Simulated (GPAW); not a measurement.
Ti2SnC, 8 atoms in the cell. Symmetry: P6_3/mmc, No. 194, hexagonal system. The conventional cell has a = 3.170 Å, b = 3.170 Å, c = 13.695 Å, α = 90.00°, β = 90.00°, γ = 120.00°. Around Sn (site symmetry -6m2) lie 6 Ti at 2.95 Å and 6 Sn at 3.17 Å. Ti (site symmetry 3m) has 3 C at 2.14 Å as nearest neighbours. Around C (site symmetry -3m) lie 6 Ti at 2.14 Å. The cell comes from a database or a generator and needn't be the stable form of this composition.

| Quantity | Value |
| --- | --- |
| Program | GPAW 26.7.0 |
| Task | band structure |
| Functional | PBEsol |
| Potentials or basis | PAW data sets generated in the run's folder for this functional |
| Cutoff | 800 eV |
| Basis | pw |
| k mesh | 6 × 6 × 2 |
| Occupations | fermi-dirac, width 0.05 eV |
| Spin | no spin polarisation |
| Maxiter | 150 |
| Band path | GMKGALHA,LM,KH |
| Band points | 60 |

Potentials or basis: PAW data sets generated in the run's folder for this functional, pw.

Run with:

```console
$ gpaw-setup -f PBEsol C Sn Ti
$ OMP_NUM_THREADS=1 python run.py
```

Hardware: 1 thread of Arm Neoverse V2 (shared host).

Q: How long does it take, and how much memory?

A: Wall time 9.2 min on 1 thread of Arm Neoverse V2, on a shared host, peak memory 1.2 GiB. Counts: scf iterations 20, plane waves 6165, bands 71, k points 14.
